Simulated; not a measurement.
Runs of the program on La. Symmetry: P6_3/mmc, No. 194, hexagonal system. The conventional cell has a = 3.770 Å, b = 3.770 Å, c = 12.159 Å, α = 90.00°, β = 90.00°, γ = 120.00°. Around La (site symmetry -6m2) lie 12 La at 3.74 to 3.77 Å. La (site symmetry -3m) is surrounded by 12 La at 3.74 to 3.77 Å.

| level | pressure (GPa) |
| --- | --- |
| LDA | -3.6 |
| r2SCAN | (a) |
| PBEsol | -2.3 |
| PBE | -0.2 |

Alike in all rows: task band structure; potentials or basis all-electron LAPW, scalar-relativistic; no spin polarisation; cell as given; k mesh 8 × 8 × 3; cutoff (eV) 111; smearing fermi-dirac 0.05 eV; basis error allowed 0.002 eV/atom.

Q: Estimate the missing entries.

A: (a) -0.1.

Timing: 4 timed runs behind this (inputs of 4 atoms) took 19 to 32 s of wall time each, on 4 threads of AMD EPYC 7R43 (Zen 3). The hosts were shared, so the times are rough. The program was a development build.
